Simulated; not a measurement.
**AlH₃O₃: do the settings matter for the field gradients?**

Cell: a Materials Project structure (computed, not necessarily an observed phase), atoms as given.

```cif
data_AlH3O3
_symmetry_space_group_name_H-M 'P2_12_12_1'
_symmetry_Int_Tables_number 19
_cell_length_a 5.0780
_cell_length_b 5.1357
_cell_length_c 7.2506
_cell_angle_alpha 90.000
_cell_angle_beta 90.000
_cell_angle_gamma 90.000
loop_
_atom_site_label
_atom_site_type_symbol
_atom_site_symmetry_multiplicity
_atom_site_Wyckoff_symbol
_atom_site_fract_x
_atom_site_fract_y
_atom_site_fract_z
Al Al 4 a 0.2478 0.0000 0.4997
H5 H 4 a 0.0296 0.2049 0.7530
H6 H 4 a 0.0819 0.3328 0.2951
H7 H 4 a 0.2161 0.4610 0.0207
O17 O 4 a 0.0739 0.3200 0.4330
O18 O 4 a 0.0876 0.3237 0.0604
O19 O 4 a 0.1293 0.0380 0.7501
```

One atom of each set is listed.

Reference run. Computed with an electronic-structure code: DFT, PBE, plane waves and PAW, scalar-relativistic, 420 eV cutoff, Γ-centred 5×5×4 k-points, Fermi–Dirac smearing 0.02 eV.

**Question.** The input is changed as follows: `kpoints.mp_grid.grid`: [5, 5, 4] → [1, 1, 1]; `scf.max_iter`: not typed → 50. What happens to V_zz (10²¹ V/m²) and η?

**Answer.** 

```json
{"site": "Al", "V_zz reference": "0.74", "η reference": "0.50", "V_zz changed": "0.79", "η changed": "0.04"}
{"site": "H5", "V_zz reference": "3.18", "η reference": "0.10", "V_zz changed": "3.21", "η changed": "0.10"}
{"site": "H6", "V_zz reference": "2.78", "η reference": "0.09", "V_zz changed": "2.79", "η changed": "0.09"}
{"site": "H7", "V_zz reference": "2.75", "η reference": "0.09", "V_zz changed": "2.72", "η changed": "0.10"}
{"site": "O17", "V_zz reference": "8.52", "η reference": "0.89", "V_zz changed": "9.44", "η changed": "0.78"}
{"site": "O18", "V_zz reference": "7.93", "η reference": "0.84", "V_zz changed": "7.97", "η changed": "0.62"}
{"site": "O19", "V_zz reference": "10.29", "η reference": "0.84", "V_zz changed": "10.20", "η changed": "0.85"}
```

The largest change of V_zz is on O17, from 8.52 to 9.44. In per cent, |V_zz| changes by +6 on Al, -1 to +1 on H, -1 to +11 on O (all sites that start above 0.5). Where |V_zz| stays above 0.1, η moves most on Al, from 0.50 to 0.04. SCF iterations: 7 and 7. The changed input holds the Γ point alone as its k-mesh, so its numbers aren't properties of the crystal.

On the reference run: The largest force is 0.4 eV/Å, so the atoms aren't at the calculated equilibrium and relaxing them would move these values.

Cost: of two timed runs behind this (inputs of 28 atoms), the shorter took 2.7 s of wall time and the longer 34 s, on one thread of Intel Xeon Platinum 8488C (Sapphire Rapids). Launch command: `dft run input.yaml --threads 1 --pin off --max-ram 2560MiB --backend cpu --events-out ev --progress --plain --runs-dir out`. The hosts were shared, so the times are rough. The program was a development build.
